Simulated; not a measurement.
**BiTeBr (P3m1): zero-pressure volume and bulk modulus with PBE + D4**

The task here is to estimate one member of a computed series from the others.

Program: an electronic-structure code. Level of theory: DFT PBE + D4, scalar-relativistic, plane waves, PAW. These are calculated values, not measurements.

1 further run of the same task is left out (set aside as unsound or not needed). Runs told in other sessions of the task aren't counted.

## The starting structure

It takes space group P3m1 (No. 156, trigonal). The conventional cell has a = 4.315 Å, b = 4.315 Å, c = 6.791 Å, α = 90.00°, β = 90.00°, γ = 120.00°. Bi (site symmetry 3m) has 3 Te at 3.04 Å and 3 Br at 3.12 Å in its first shell of neighbours. Around Br (site symmetry 3m) lie 3 Bi at 3.12 Å. Te (site symmetry 3m) has 3 Bi at 3.04 Å in its first shell of neighbours.

Structure file:

```
CELL_PARAMETERS angstrom
4.31504 0.00000 0.00000
-2.15752 3.73694 0.00000
0.00000 0.00000 6.79069
ATOMIC_POSITIONS crystal
Bi 0.00000 0.00000 0.00611
Br 0.66667 0.33333 0.73063
Te 0.33333 0.66667 0.26325
```

At PBE, an earlier run found 0.64 GPa for this cell of 36.500 Å³/atom (6×6×4 mesh), gap on the mesh 1.27 eV.

Set-up of the first run:

The input, input.yaml:

```yaml
crystal:
  lattice:
    - [4.3150425218, 0.0, 0.0]
    - [-2.1575212609, 3.7369364423, 0.0]
    - [0.0, 0.0, 6.7906871783]
  atoms:
    - { symbol: Bi, position: [0.0, 0.0, 0.0061141685] }
    - { symbol: Br, position: [0.6666666667, 0.3333333333, 0.7306312297] }
    - { symbol: Te, position: [0.3333333333, 0.6666666667, 0.2632546018] }
basis:
  ecutwfc: 420
  ecutrho_ratio: 4
kpoints:
  mp_grid: { grid: [6, 6, 4] }
hamiltonian:
  xc: pbe
  dispersion: d4
scf:
  occupations: { method: gaussian, width: 0.05 }
output:
  forces: true
  stress: true
  eigenvalues: true
relax:
  f_tol: 0.02
  max_steps: 40
  cell: { stress_tol: 0.2, fix: [volume] }
```

Launch:

```console
dft run input.yaml --threads 4 --pin off --max-ram 8192MiB --backend cpu --events-out ev --progress --plain --runs-dir out
```

Among the steps run: At the given cell; Stepping to 36.261 Å³/atom; Stepping to 32.635 Å³/atom; Stepping to 34.412 Å³/atom; Stepping to 34.005 Å³/atom; Stepping to 34.066 Å³/atom; Volume × 0.98 of the new zero; Volume × 1.02 of the new zero; Volume × 0.96 of the new zero; Volume × 1.04 of the new zero.

One table of the session follows, with a row left open; its other results are not shown here.

It belongs to the step «Energy and pressure against volume». 

```
volume (Å³/atom)  energy (meV/atom)  pressure (GPa)
          32.704               4.61            1.15
          33.385               1.09            0.54
          34.066               0.00           -0.02
          34.748                  ?               ?
          35.429               3.17           -0.76
```

Estimate the missing values for volume (Å³/atom) = 34.748.

Worked estimate for «energy (meV/atom)». A straight line through the neighbours (34.066, 0.00) and (35.429, 3.17) gives 0.00 + (3.17 − 0.00) × (34.748 − 34.066) / (35.429 − 34.066) = 1.59; a parabola fitted to 3 rows on both sides gives 0.69.

The run gave: energy (meV/atom): 0.80; pressure (GPa): -0.43. In «energy (meV/atom)» the line misses by +0.79 and the parabola by -0.11.

Run times: 11 of the runs behind this (inputs of 3 atoms) took 3.7 to 9.3 s of wall time each (median 7.3 s), on 4 threads of Arm Neoverse V1. Among them: PBE fixed-volume relaxation, 6.9 s. The hosts were shared, so the times are rough. The program was a development build.
